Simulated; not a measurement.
# CuNiPd (P3m1): notebook

The runs below take CuNiPd through single point, with PBEsol.

Program: an electronic-structure code. These are calculated values, not measurements. Logs are shortened: lines on timing, memory, paths and dates and some standing lists are left out, and cuts for length are marked.

### Step 1. The structure

It takes space group P3m1 (No. 156, trigonal). The conventional cell has a = 2.659 Å, b = 2.659 Å, c = 6.353 Å, α = 90.00°, β = 90.00°, γ = 120.00°. Pd (site symmetry 3m) has 6 Pd at 2.66 Å and 3 Ni at 2.66 Å and 3 Cu at 2.69 Å as nearest neighbours. Cu (site symmetry 3m) has 3 Ni at 2.49 Å and 6 Cu at 2.66 Å and 3 Pd at 2.69 Å as nearest neighbours. Ni (site symmetry 3m) is surrounded by 3 Cu at 2.49 Å and 6 Ni at 2.66 Å and 3 Pd at 2.66 Å.

The cell comes from a database or a generator and needn't be the stable form of this composition.

### Step 2. Single point, PBEsol, collinear spin, ferromagnetic start, 12.19 Å³/atom (volume scaled by 0.94)

The input, input.yaml:

```yaml
crystal:
  lattice:
    - [2.604904167, 0.0, 0.0]
    - [-1.3024520835, 2.2559131831, 0.0]
    - [0.0, 0.0, 6.2231371619]
  atoms:
    - { symbol: Pd, position: [0.3333333333, 0.6666666667, 0.664993] }
    - { symbol: Cu, position: [0.0, 0.0, 0.012732], spin: 0.6 }
    - { symbol: Ni, position: [0.6666666667, 0.3333333333, 0.322274], spin: 1.0 }
kpoints:
  mp_grid: { grid: [11, 11, 4] }
scf:
  occupations: { method: fermi_dirac, width: 0.05 }
hamiltonian:
  xc: pbesol
  pseudopotentials: { kind: all_electron, lapw: { basis_error: 0.001 } }
magnetization:
  spin_polarized: true
output:
  forces: true
  stress: true
  eigenvalues: true
```

Potentials or basis: all-electron LAPW, scalar-relativistic.

Run with:

```console
dft run input.yaml --threads 4 --pin off --max-ram 12288MiB --backend cpu --events-out ev --progress --plain --runs-dir out
```

The program printed:

```text
Warning: RAYON_NUM_THREADS=4 ignored (pool sized by the plan → 4); use --threads N
LAPW: plane waves up to 9.244 Å⁻¹, error target 1.0e-3 eV per atom; small_component_spin mean_spin; Ni in spheres of 1.219 Å, 18 of its electrons in bands, Dirac shells []; Cu in spheres of 1.225 Å, 19 of its electrons in bands, Dirac shells []; Pd in spheres of 1.257 Å, 28 of its electrons in bands, Dirac shells [] (how accurate: hamiltonian.pseudopotentials.lapw.basis_error, Limitations)
Engine: dft, aarch64-unknown-linux-gnu
Pseudopotentials: kind: all_electron
Pseudopotential: Pd, LAPW, valence charge 28, lapw/all_electron/scalar/gaussian/Pd, Koelling and Harmon's equation, gaussian nucleus
Pseudopotential: Cu, LAPW, valence charge 19, lapw/all_electron/scalar/gaussian/Cu, Koelling and Harmon's equation, gaussian nucleus
Pseudopotential: Ni, LAPW, valence charge 18, lapw/all_electron/scalar/gaussian/Ni, Koelling and Harmon's equation, gaussian nucleus
Functional definition: PBEsol
  exchange = pbesol_x
  correlation = pbesol_c
Crystal: 3 atoms, lattice volume = 36.570 Å³
Basis set: ecut = 325.5603905768048 eV, 475 PW (Γ), exchange–correlation at level 2
Bands: 40, of which v1, the nominal top of the filled ones, is band 33 counted from 1 (32 counted from 0)
Symmetry: 6 space group operations
Space group: P3m1 (ITA 156), of the structure as read, at distance tolerance 3.3e-5 Å
Magnetic group: BNS 156.49 (UNI 1279), of the structure as read, at distance tolerance 3.3e-5 Å
k-points: 58 of 484 (time reversal used)
Non-local potential: Pd, projectors of the file, none
Non-local potential: Cu, projectors of the file, none
Non-local potential: Ni, projectors of the file, none
Initial density: superposition of atomic densities (chi_scale 0.1, normalization cell)
Starting moments: Σ|m| = 1.6 μB on 2 of 3 sites
Initial wavefunctions: plane waves of lowest kinetic energy (no species holds an atomic orbital)
Functional: x = pbesol(κ = 0.804, μ = 0.12345679012345678), c = pbesol(β = 0.046)
iter 1 solved again at ethr=5.77e-2 eV; its pass at ethr=1.00e-1 eV (dr2=3.75e1 eV) is discarded
SCF iter   1: F=—  HF=-223591.144715 eV  |F-HF|=—  |Δ(HF+E_count)|=         —  Δρ=9.40e-2 (↑6.64e-2 ↓9.40e-2)  dr2=3.75e1  dr2_m=2.93e-1  M=0.165 μB ∫|m|=0.237 μB  β_m=0.30  ethr=5.77e-2  ⟨swp⟩=2.0  Hψ=30052  notcnv=0
Mixer restart at iter 1: flushing history
preconditioner: auto → Kerker (q_TF=auto, 3.003 Å⁻¹)  [metal: Δε(μ)=0.014 eV  Ē_g=10.184 eV  σ=0.050 eV  W_gap=0.07  n_scr=22 (ndim 8)  ℏωp=34.2 eV  f_vac=0.000  D(μ)=3.42/eV (n_scr^D=38)]
spin=Collinear: Kerker preconditioning applied to the charge; magnetization (m = ρ↑ − ρ↓) channel mixes plain (no charge-response kernel on spin).
iter 2 solved again at ethr=1.93e-4 eV; its pass at ethr=5.77e-2 eV (dr2=1.25e-1 eV) is discarded
SCF iter   2: F=—  HF=-223587.483192 eV  |F-HF|=—  |Δ(HF+E_count)|=    3.66e0  Δρ=1.30e-2 (↑1.27e-2 ↓1.30e-2)  dr2=1.25e-1  dr2_m=1.89e-2  M=0.771 μB ∫|m|=0.810 μB  β_m=0.26  ethr=1.93e-4  ⟨swp⟩=2.6  Hψ=23065  notcnv=0  defer=3
SCF iter   3: F=—  HF=-223586.748060 eV  |F-HF|=—  |Δ(HF+E_count)|=   7.35e-1  Δρ=3.27e-2 (↑1.82e-2 ↓3.27e-2)  dr2=3.94e0  dr2_m=7.94e-2  M=0.338 μB ∫|m|=0.372 μB  β_m=0.32  ethr=1.93e-4  ⟨swp⟩=3.0  Hψ=14660  notcnv=0
SCF iter   4: F=—  HF=-223586.660941 eV  |F-HF|=—  |Δ(HF+E_count)|=         —  Δρ=2.18e-2 (↑1.36e-2 ↓2.18e-2)  dr2=2.23e0  dr2_m=2.03e-2  M=0.407 μB ∫|m|=0.435 μB  β_m=0.34  ethr=1.93e-4  ⟨swp⟩=2.4  Hψ=14012  notcnv=0
the basis was enlarged: its passes take 1.3 MiB over the memory plan, 4 of 4 planned eigensolver slots
SCF iter   5: F=—  HF=-223586.417128 eV  |F-HF|=—  |Δ(HF+E_count)|=   2.44e-1  Δρ=6.95e-3 (↑6.95e-3 ↓5.31e-3)  dr2=9.98e-2  dr2_m=7.79e-3  M=0.539 μB ∫|m|=0.583 μB  β_m=0.67  ethr=1.93e-4  ⟨swp⟩=2.9  Hψ=13700  notcnv=0
SCF iter   6: F=—  HF=-223586.434244 eV  |F-HF|=—  |Δ(HF+E_count)|=         —  Δρ=6.54e-3 (↑5.90e-3 ↓6.54e-3)  dr2=3.26e-1  dr2_m=1.02e-3  M=0.538 μB ∫|m|=0.591 μB  β_m=0.67  ethr=1.54e-4  ⟨swp⟩=2.0  Hψ=12971  notcnv=0
Mixer restart at iter 6: flushing history
SCF iter   7: F=—  HF=-223586.502271 eV  |F-HF|=—  |Δ(HF+E_count)|=   6.80e-2  Δρ=8.94e-3 (↑7.96e-3 ↓8.94e-3)  dr2=2.98e-1  dr2_m=4.57e-3  M=0.629 μB ∫|m|=0.707 μB  β_m=0.31  ethr=1.54e-4  ⟨swp⟩=2.2  Hψ=13385  notcnv=0  recentre
SCF iter   8: F=—  HF=-223586.424285 eV  |F-HF|=—  |Δ(HF+E_count)|=   7.80e-2  Δρ=5.36e-3 (↑4.97e-3 ↓5.36e-3)  dr2=2.32e-1  dr2_m=6.00e-4  M=0.555 μB ∫|m|=0.617 μB  β_m=0.11  ethr=1.54e-4  ⟨swp⟩=2.1  Hψ=13365  notcnv=0
SCF iter   9: F=—  HF=-223586.405936 eV  |F-HF|=—  |Δ(HF+E_count)|=   1.83e-2  Δρ=3.32e-3 (↑3.32e-3 ↓2.65e-3)  dr2=5.75e-2  dr2_m=1.05e-3  M=0.581 μB ∫|m|=0.653 μB  β_m=0.10  ethr=1.54e-4  ⟨swp⟩=2.0  Hψ=12583  notcnv=0
SCF iter  10: F=—  HF=-223586.402773 eV  |F-HF|=—  |Δ(HF+E_count)|=   3.16e-3  Δρ=1.85e-3 (↑1.85e-3 ↓1.19e-3)  dr2=1.17e-2  dr2_m=3.93e-4  M=0.601 μB ∫|m|=0.688 μB  β_m=0.22  ethr=8.85e-5  ⟨swp⟩=2.0  Hψ=12977  notcnv=0
SCF iter  11: F=—  HF=-223586.401873 eV  |F-HF|=—  |Δ(HF+E_count)|=   9.00e-4  Δρ=5.65e-4 (↑4.63e-4 ↓5.65e-4)  dr2=1.47e-4  dr2_m=6.98e-5  M=0.622 μB ∫|m|=0.723 μB  β_m=0.34  ethr=1.79e-5  ⟨swp⟩=2.0  Hψ=13198  notcnv=0
SCF iter  12: F=—  HF=-223586.401937 eV  |F-HF|=—  |Δ(HF+E_count)|=   6.39e-5  Δρ=2.50e-4 (↑1.48e-4 ↓2.50e-4)  dr2=4.65e-5  dr2_m=9.46e-6  M=0.625 μB ∫|m|=0.727 μB  β_m=0.66  ethr=2.27e-7  ⟨swp⟩=2.0  Hψ=13147  notcnv=0
SCF iter  13: F=—  HF=-223586.401962 eV  |F-HF|=—  |Δ(HF+E_count)|=   2.49e-5  Δρ=2.05e-4 (↑1.17e-4 ↓2.05e-4)  dr2=1.77e-4  dr2_m=1.05e-6  M=0.625 μB ∫|m|=0.726 μB  β_m=0.60  ethr=7.15e-8  ⟨swp⟩=2.0  Hψ=13144  notcnv=0
SCF iter  14: F=—  HF=-223586.401943 eV  |F-HF|=—  |Δ(HF+E_count)|=   1.86e-5  Δρ=5.72e-5 (↑2.70e-5 ↓5.72e-5)  dr2=5.42e-6  dr2_m=2.47e-7  M=0.624 μB ∫|m|=0.725 μB  β_m=0.48  ethr=7.15e-8  ⟨swp⟩=2.0  Hψ=13143  notcnv=0
SCF iter  15: F=—  HF=-223586.401940 eV  |F-HF|=—  |Δ(HF+E_count)|=   2.64e-6  Δρ=2.70e-5 (↑2.48e-5 ↓2.70e-5)  dr2=3.66e-6  dr2_m=3.32e-8  M=0.624 μB ∫|m|=0.725 μB  β_m=0.58  ethr=8.33e-9  ⟨swp⟩=2.0  Hψ=13143  notcnv=0
SCF iter  16: F=—  HF=-223586.401940 eV  |F-HF|=—  |Δ(HF+E_count)|=   2.41e-7  Δρ=9.90e-6 (↑9.46e-6 ↓9.90e-6)  dr2=3.63e-7  dr2_m=5.11e-9  M=0.624 μB ∫|m|=0.725 μB  β_m=0.65  ethr=5.62e-9  ⟨swp⟩=2.0  Hψ=13143  notcnv=0
SCF iter  17: F=—  HF=-223586.401940 eV  |F-HF|=—  |Δ(HF+E_count)|=   3.19e-8  Δρ=3.40e-6 (↑2.98e-6 ↓3.40e-6)  dr2=6.73e-8  dr2_m=1.66e-10  M=0.624 μB ∫|m|=0.724 μB  β_m=0.71  ethr=5.59e-10  ⟨swp⟩=2.0  Hψ=13143  notcnv=0
iter 18 did not close the SCF: its close was put off for a basis of augmented plane waves that was refined there (scf_convergence_deferred on its scf_iter line)
SCF iter  18: F=-223586.401940 eV  HF=-223586.401940 eV  |F-HF|=8.87e-8  |Δ(HF+E_count)|=  9.60e-10  Δρ=2.93e-6 (↑2.29e-6 ↓2.93e-6)  dr2=4.16e-8  dr2_m=1.26e-10  M=0.624 μB ∫|m|=0.725 μB  β_m=0.54  ethr=1.04e-10  ⟨swp⟩=2.0  Hψ=13143  notcnv=0
SCF iter  19: F=—  HF=-223586.401998 eV  |F-HF|=—  |Δ(HF+E_count)|=         —  Δρ=1.62e-6 (↑1.62e-6 ↓1.33e-6)  dr2=4.07e-9  dr2_m=3.70e-10  M=0.624 μB ∫|m|=0.725 μB  β_m=0.54  ethr=6.40e-11  ⟨swp⟩=2.0  Hψ=13143  notcnv=0
the basis was enlarged: its passes take 1.5 MiB over the memory plan, 4 of 4 planned eigensolver slots
SCF iter  20: F=—  HF=-223586.401999 eV  |F-HF|=—  |Δ(HF+E_count)|=   4.76e-7  Δρ=3.04e-6 (↑1.01e-6 ↓3.04e-6)  dr2=7.22e-9  dr2_m=1.18e-9  M=0.624 μB ∫|m|=0.725 μB  β_m=0.77  ethr=8.27e-12 (applied; sched 6.26e-12)  ⟨swp⟩=2.5  Hψ=13385  notcnv=0
SCF iter  21: F=—  HF=-223586.401999 eV  |F-HF|=—  |Δ(HF+E_count)|=   4.51e-7  Δρ=2.93e-6 (↑2.69e-6 ↓2.93e-6)  dr2=3.17e-8  dr2_m=2.92e-10  M=0.624 μB ∫|m|=0.725 μB  β_m=0.88  ethr=8.95e-12 (applied; sched 6.26e-12)  ⟨swp⟩=3.0  Hψ=14692  notcnv=0
SCF iter  22: F=—  HF=-223586.401999 eV  |F-HF|=—  |Δ(HF+E_count)|=   2.07e-8  Δρ=3.32e-6 (↑2.48e-6 ↓3.32e-6)  dr2=2.66e-8  dr2_m=2.26e-10  M=0.624 μB ∫|m|=0.725 μB  β_m=0.60  ethr=8.88e-12 (applied; sched 6.26e-12)  ⟨swp⟩=3.0  Hψ=14718  notcnv=0
SCF iter  23: F=—  HF=-223586.401999 eV  |F-HF|=—  |Δ(HF+E_count)|=   1.82e-8  Δρ=2.12e-6 (↑1.33e-6 ↓2.12e-6)  dr2=1.86e-8  dr2_m=1.82e-10  M=0.624 μB ∫|m|=0.725 μB  β_m=0.52  ethr=7.87e-12 (applied; sched 6.26e-12)  ⟨swp⟩=2.0  Hψ=13143  notcnv=0
SCF iter  24: F=-223586.401999 eV  HF=-223586.401999 eV  |F-HF|=1.28e-8  |Δ(HF+E_count)|=   4.16e-9  Δρ=1.17e-6 (↑5.68e-7 ↓1.17e-6)  dr2=4.12e-9  dr2_m=7.46e-11  M=0.624 μB ∫|m|=0.725 μB  ethr=7.87e-12 (applied; sched 6.26e-12)  ⟨swp⟩=2.0  Hψ=13143  notcnv=0
SCF 1 converged in 24 iterations: F = -223586.401999 eV  dr2 = 4.12e-9
SCF converged after 24 iterations
Magnetization: 0.6240 μB (32.8120 up, 32.1880 down)
Absolute magnetization: 0.7247 μB (∫|ρ↑−ρ↓|)
Spin contamination: 0.0182 ħ² per cell (⟨S²⟩ above its minimum at these occupations)
Per-site moments (μB) at R_I (Å): [(0.08986988599192358, 1.2567698689758438), (0.014997327642042535, 1.22472655301973), (0.550934812761092, 1.2191554862745577)]
Free energy (F): -223586.401999 eV
Harris-Foulkes:  -223586.401999 eV  (|F-HF|=1.28e-8)
Internal energy: -223586.369684 eV  (E = F + TS)
E sigma→0 (E₀):  -223586.385841 eV
Entropy (-TS):   -0.032315 eV (-10.772 meV/atom)
Fermi energy:    19.382180 eV
--- Per-component energies (eV) ---
  E_band       = -3762.715791
  E_kinetic    = 230988.892690
  E_xc         = -7354.912497
  E_electrostatic = -447220.349877  (all electrons and nuclei)
  E_smearing   = -0.032315  (= −TS)
  E_closure    = 0.000000  (closes the sum)
  E_atoms      = -223569.953116  (free atoms, spherical and without spin; not in F)
  Σ components = -223586.401999   (vs F -223586.401999, Δ=0.00e0)
  Basis errors (estimates in eV, not in F): energy 2.6e-4 per atom: plane waves 2.3e-4 (1.2e-4 summed), levels above the bands 1.8e-102, relativity 1.8e-8, radial functions 2.5e-5, core shells 8.7e-7; eigenvalues (radial functions only) 2.0e-6; not estimated: angular momenta, meshes, grids; target (lapw.basis_error) 1.0e-3; muffin-tin radii Ni 1.219 Å, Cu 1.225 Å, Pd 1.257 Å
--- Forces (eV/Å), atoms counted from 1 ---
  atom   1  Pd     0.00000000     0.00000000    -0.00601724
  atom   2  Cu    -0.00000000     0.00000000    -0.18405354
  atom   3  Ni     0.00000000    -0.00000000     0.19007161
  max |Σ_I F_I| component: 8.31e-7 eV/Å
--- Stress (GPa, compression-positive) ---
        1.519956      -0.000000       0.000000
       -0.000000       1.519956       0.000000
        0.000000       0.000000       0.820891
  P = ⅓ Tr σ = 1.2869 GPa (12.869 kbar)
--- Band table (eV; the first three rows and the last of 116) ---
  k-point 0 ↑: bands = ["-305.3909", "-305.3909", "-305.3538", "-305.3403", "-305.3403", "-92.5739", "-83.4945", "-65.1067", "-50.1288", "-50.0526", "-50.0526", "-44.0251", "-44.0251", "-43.9333", "-30.7837", "-30.5961", "-30.5961", "10.7129", "13.2992", "14.2512", "16.1099", "16.1099", "16.4823", "16.7045", "16.7045", "17.0045", "17.0924", "17.0924", "17.5423", "17.8693", "17.8693", "18.3893", "18.3893", "18.7499", "18.7499", "29.7885", "30.9064", "37.2147", "40.5159", "40.7858"]
  k-point 1 ↑: bands = ["-305.3909", "-305.3909", "-305.3538", "-305.3403", "-305.3403", "-92.5739", "-83.4945", "-65.1067", "-50.1288", "-50.0526", "-50.0526", "-44.0251", "-44.0251", "-43.9333", "-30.7837", "-30.5961", "-30.5961", "10.9770", "12.8360", "14.0140", "16.1126", "16.1126", "16.2140", "16.7213", "16.7213", "17.1376", "17.1376", "17.1889", "17.7695", "17.7695", "18.2865", "18.2865", "18.5366", "18.8920", "18.8920", "27.1746", "33.8722", "37.1785", "40.0611", "40.9734"]
  k-point 2 ↑: bands = ["-305.3909", "-305.3909", "-305.3538", "-305.3403", "-305.3403", "-92.5739", "-83.4945", "-65.1067", "-50.1288", "-50.0526", "-50.0526", "-44.0251", "-44.0251", "-43.9333", "-30.7837", "-30.5961", "-30.5961", "11.5379", "12.0295", "13.9184", "16.1142", "16.1142", "16.1718", "16.7462", "16.7462", "17.1745", "17.1866", "17.1866", "17.6589", "17.6589", "18.2274", "18.2274", "18.9902", "18.9902", "19.5636", "25.6450", "36.1711", "37.1464", "39.5125", "40.6966"]
  k-point 57 ↓: bands = ["-305.3718", "-305.3718", "-305.3334", "-305.3252", "-305.3252", "-92.5300", "-82.8091", "-64.9464", "-50.0776", "-50.0745", "-50.0618", "-43.4103", "-43.3904", "-43.3474", "-30.9648", "-30.8559", "-30.6206", "14.7600", "15.1615", "15.4839", "15.6360", "15.8240", "16.0641", "16.2995", "16.6999", "16.9852", "17.4667", "18.1633", "18.5131", "18.6724", "19.2621", "19.3742", "22.7718", "23.6923", "24.6084", "25.8991", "26.2549", "27.7327", "32.0035", "32.2509"]
```

Wall time 69 s (4 threads of Arm Neoverse V1, shared host); peak memory 0.75 GiB.

What came out:

```yaml
Free_energy: -223586.4020 eV
Pressure: 1.3 GPa
Largest_force: 0.190 eV/Å
Band_gap_on_the_k_mesh: none (metal or under the smearing width)
Net_moment: 0.62 μB per cell
Absolute_moment: 0.72 μB per cell
Site_moments: Pd +0.09; Cu +0.01; Ni +0.55 μB
```

### Step 3. Single point, PBEsol, collinear spin, ferromagnetic start, 12.45 Å³/atom (volume scaled by 0.96)

Edit input.yaml of step 2 so:

```diff
@@ -2,5 +2,5 @@
   lattice:
-    - [2.604904167, 0.0, 0.0]
-    - [-1.3024520835, 2.2559131831, 0.0]
-    - [0.0, 0.0, 6.2231371619]
+    - [2.6232491669, 0.0, 0.0]
+    - [-1.3116245835, 2.2718004191, 0.0]
+    - [0.0, 0.0, 6.2669635155]
   atoms:
```

Potentials or basis: all-electron LAPW, scalar-relativistic.

Run with:

```console
dft run input.yaml --threads 4 --pin off --max-ram 12288MiB --backend cpu --events-out ev --progress --plain --runs-dir out
```

Wall time 62 s (4 threads of Arm Neoverse V1, shared host); peak memory 0.75 GiB.

The run converged. Its results:

```yaml
Free_energy: -223586.3982 eV
Pressure: -2.8 GPa
Largest_force: 0.193 eV/Å
Band_gap_on_the_k_mesh: none (metal or under the smearing width)
Net_moment: 0.63 μB per cell
Absolute_moment: 0.74 μB per cell
Site_moments: Pd +0.09; Cu +0.01; Ni +0.56 μB
```

### Step 4. Single point, PBEsol, collinear spin, ferromagnetic start, 12.71 Å³/atom (volume scaled by 0.98)

Edit input.yaml of step 3 so:

```diff
@@ -2,5 +2,5 @@
   lattice:
-    - [2.6232491669, 0.0, 0.0]
-    - [-1.3116245835, 2.2718004191, 0.0]
-    - [0.0, 0.0, 6.2669635155]
+    - [2.6413411122, 0.0, 0.0]
+    - [-1.3206705561, 2.2874685033, 0.0]
+    - [0.0, 0.0, 6.3101853193]
   atoms:
```

Run with:

```console
dft run input.yaml --threads 4 --pin off --max-ram 12288MiB --backend cpu --events-out ev --progress --plain --runs-dir out
```

Wall time 57 s (4 threads of Arm Neoverse V1, shared host); peak memory 0.74 GiB.

The run converged. Its results:

- Free energy: -223586.3759 eV
- Pressure: -6.3 GPa
- Largest force: 0.194 eV/Å
- Band gap on the k mesh: none (metal or under the smearing width)
- Net moment: 0.64 μB per cell
- Absolute moment: 0.75 μB per cell
- Site moments: Pd +0.09; Cu +0.01; Ni +0.58 μB

### Step 5. Single point, PBEsol, collinear spin, ferromagnetic start, 12.97 Å³/atom

Edit input.yaml of step 4 so:

```diff
@@ -2,5 +2,5 @@
   lattice:
-    - [2.6413411122, 0.0, 0.0]
-    - [-1.3206705561, 2.2874685033, 0.0]
-    - [0.0, 0.0, 6.3101853193]
+    - [2.659188553, 0.0, 0.0]
+    - [-1.3295942765, 2.3029248404, 0.0]
+    - [0.0, 0.0, 6.352823]
   atoms:
```

Run with:

```console
dft run input.yaml --threads 4 --pin off --max-ram 12288MiB --backend cpu --events-out ev --progress --plain --runs-dir out
```

Run time: 62 s. Hardware: 4 threads of Arm Neoverse V1, shared host; peak memory 0.76 GiB.

It converged, with:

```
Free energy            : -223586.3373 eV
Pressure               : -9.5 GPa
Largest force          : 0.195 eV/Å
Band gap on the k mesh : none (metal or under the smearing width)
Net moment             : 0.65 μB per cell
Absolute moment        : 0.76 μB per cell
Site moments           : Pd +0.09; Cu +0.01; Ni +0.59 μB
```

### Step 6. Single point, PBEsol, collinear spin, ferromagnetic start, 13.23 Å³/atom (volume scaled by 1.02)

Edit input.yaml of step 5 so:

```diff
@@ -2,5 +2,5 @@
   lattice:
-    - [2.659188553, 0.0, 0.0]
-    - [-1.3295942765, 2.3029248404, 0.0]
-    - [0.0, 0.0, 6.352823]
+    - [2.6767995865, 0.0, 0.0]
+    - [-1.3383997932, 2.3181764428, 0.0]
+    - [0.0, 0.0, 6.3948959016]
   atoms:
```

Potentials or basis: all-electron LAPW, scalar-relativistic.

Run with:

```console
dft run input.yaml --threads 4 --pin off --max-ram 12288MiB --backend cpu --events-out ev --progress --plain --runs-dir out
```

It took 58 s on 4 threads of Arm Neoverse V1, shared host; peak memory 0.76 GiB.

Results (log left out):

```yaml
Free_energy: -223586.2846 eV
Pressure: -12.2 GPa
Largest_force: 0.195 eV/Å
Band_gap_on_the_k_mesh: none (metal or under the smearing width)
Net_moment: 0.66 μB per cell
Absolute_moment: 0.78 μB per cell
Site_moments: Pd +0.09; Cu +0.01; Ni +0.60 μB
```

### Step 7. Single point, PBEsol, collinear spin, ferromagnetic start, 13.49 Å³/atom (volume scaled by 1.04)

Edit input.yaml of step 6 so:

```diff
@@ -2,5 +2,5 @@
   lattice:
-    - [2.6767995865, 0.0, 0.0]
-    - [-1.3383997932, 2.3181764428, 0.0]
-    - [0.0, 0.0, 6.3948959016]
+    - [2.694181889, 0.0, 0.0]
+    - [-1.3470909445, 2.3332299583, 0.0]
+    - [0.0, 0.0, 6.4364223633]
   atoms:
```

Run with:

```console
dft run input.yaml --threads 4 --pin off --max-ram 12288MiB --backend cpu --events-out ev --progress --plain --runs-dir out
```

Wall time 72 s (4 threads of Arm Neoverse V1, shared host); peak memory 0.77 GiB.

It converged, with:

```
Free energy            : -223586.2194 eV
Pressure               : -14.6 GPa
Largest force          : 0.195 eV/Å
Band gap on the k mesh : none (metal or under the smearing width)
Net moment             : 0.67 μB per cell
Absolute moment        : 0.79 μB per cell
Site moments           : Pd +0.09; Cu +0.01; Ni +0.61 μB
```

### Step 8. Single point, PBEsol, collinear spin, ferromagnetic start, 13.75 Å³/atom (volume scaled by 1.06)

Edit input.yaml of step 7 so:

```diff
@@ -2,5 +2,5 @@
   lattice:
-    - [2.694181889, 0.0, 0.0]
-    - [-1.3470909445, 2.3332299583, 0.0]
-    - [0.0, 0.0, 6.4364223633]
+    - [2.7113427459, 0.0, 0.0]
+    - [-1.3556713729, 2.3480916963, 0.0]
+    - [0.0, 0.0, 6.4774197894]
   atoms:
```

Run with:

```console
dft run input.yaml --threads 4 --pin off --max-ram 12288MiB --backend cpu --events-out ev --progress --plain --runs-dir out
```

Wall time 74 s (4 threads of Arm Neoverse V1, shared host); peak memory 0.77 GiB.

It converged, with:

| Quantity | Value |
| --- | --- |
| Free energy | -223586.1434 eV |
| Pressure | -16.7 GPa |
| Largest force | 0.193 eV/Å |
| Band gap on the k mesh | none (metal or under the smearing width) |
| Net moment | 0.69 μB per cell |
| Absolute moment | 0.80 μB per cell |
| Site moments | Pd +0.09; Cu +0.01; Ni +0.62 μB |
